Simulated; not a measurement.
## FeI2 under changes of volume

One of the cells (31.804 Å³/atom); the others are scaled copies at fixed shape and fractional positions:

```
I Fe
1.0
     4.04000    0.00000    0.00000
    -2.02000    3.49874    0.00000
     0.00000    0.00000    6.75000
I Fe
2 1
Direct
  0.66667 0.33333 0.75000
  0.33333 0.66667 0.25000
  0.00000 0.00000 0.00000
```

- Program: an electronic-structure code
- Functional: r2SCAN
- Potentials or basis: all-electron LAPW, scalar-relativistic
- Cutoff: 203 eV (chosen from the basis error)
- Basis error allowed: 0.002 eV/atom
- k mesh: 8 × 8 × 4
- Occupations: fermi-dirac, width 0.05 eV
- Spin: collinear spin, ferromagnetic start
- Starting moments: [0.0, 0.0, 3.0] μB

```tsv
volume (Å³/atom)	energy over the lowest point (meV/atom)	pressure (GPa)	gap on the mesh (eV)	largest force (eV/Å)
29.895	7.60	1.9	0.61	0.244
30.531	?	?	?	?
31.167	0.00	0.1	0.68	0.444
31.804	1.11	-0.6	0.70	0.534
32.440	5.08	-1.3	0.73	0.616
33.076	11.56	-1.9	0.76	0.692
33.712	20.30	-2.5	0.78	0.763
```

Problem. What does the run at 30.531 Å³/atom give?

Solution. Energy over the lowest point 2.03 meV/atom; pressure 0.9 GPa; gap on the mesh 0.65 eV; largest force 0.348 eV/Å.

Worked out: A Birch-Murnaghan fit of order 3 (a polynomial in V^(-2/3)) to the other rows has its minimum at 31.25 Å³/atom with B0 = V·E''(V) = 39 GPa and B' = 4.5 at fixed shape and positions, which overstates the stiffness. It gives 2.03 meV/atom at 30.531 Å³/atom, against the run's 2.03, and -dE/dV = 0.9 GPa, against 0.9. A straight line through the other rows of the gap, of slope 1.41 eV per unit of ln V, gives 0.64 eV, against the run's 0.65.

Energies are extrapolated to zero smearing.

Caveats: spin-orbit coupling is left out, which moves the levels of the heavy elements; the cell's inner coordinates are idealised or old, which leaves forces on the atoms.

A mesh can miss the band edges.

Cost: 7 timed runs behind this (r2SCAN single point; inputs of 3 atoms) took 4.3 to 6 min of wall time each (median 5.5 min), on 4 threads of Arm Neoverse V2. Launch command: `dft run input.yaml --threads 4 --pin off --max-ram 12288MiB --backend cpu --events-out ev --progress --plain --runs-dir out`. The hosts were shared, and the program was a development build.
